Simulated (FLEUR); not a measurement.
**SnS2 (Berndtite-2T): single point with PBEsol**

SnS2 (Berndtite-2T):

```
Sn S
1.0
     3.63900    0.00000    0.00000
    -1.81950    3.15147    0.00000
     0.00000    0.00000    5.86800
Sn S
1 2
Direct
  0.00000 0.00000 0.00000
  0.66667 0.33333 0.75000
  0.33333 0.66667 0.25000
```

```
Program             : FLEUR MaX-R8.1 (later development tree)
Task                : single point
Functional          : PBEsol
Potentials or basis : all-electron
Basis               : FLAPW
Kmax                : 4.95 1/bohr
k mesh              : 8 × 8 × 5
Occupations         : fermi-dirac, width 0.05 eV
Spin                : no spin polarisation
```

```json
{
  "Band gap on the k mesh": "1.37 eV, indirect (least direct gap 1.87 eV)",
  "Valence electrons inside the program's atomic spheres": "Sn 19.53; S 3.80 (radii Sn 2.37, S 1.98 bohr)"
}
```

Levels at points of the mesh, in eV from the valence-band top:
| k point | band 15 | band 16 | band 17 | band 18 | band 19 | band 20 |
| --- | --- | --- | --- | --- | --- | --- |
| (0.00, 0.00, 0.00) | -0.38 | -0.38 | 0.00 | 1.87 | 3.50 | 5.34 |
| (0.00, 0.50, 0.00) | -2.62 | -1.09 | -0.31 | 1.64 | 4.34 | 5.77 |

Core levels (eV from the Fermi level):
| atom | levels |
| --- | --- |
| 1 Sn | 1s1/2 -28975.5, 2s1/2 -4369.0, 2p1/2 -4081.3, 2p3/2 -3850.8, 3s1/2 -838.9, 3p1/2 -722.0, 3p3/2 -679.9, 3d3/2 -473.1, 3d5/2 -464.4 |
| 2 S | 1s1/2 -2394.2, 2s1/2 -204.1, 2p1/2 -150.0, 2p3/2 -148.7 |
| 3 S | 1s1/2 -2394.2, 2s1/2 -204.1, 2p1/2 -150.0, 2p3/2 -148.7 |

It took 82 s on 4 MPI ranks on Arm Neoverse V1, on a shared host.

Caveat: spin-orbit coupling is left out, which moves the levels of the heavy elements; an odd mesh through Γ misses points on the zone boundary, where band edges often lie.
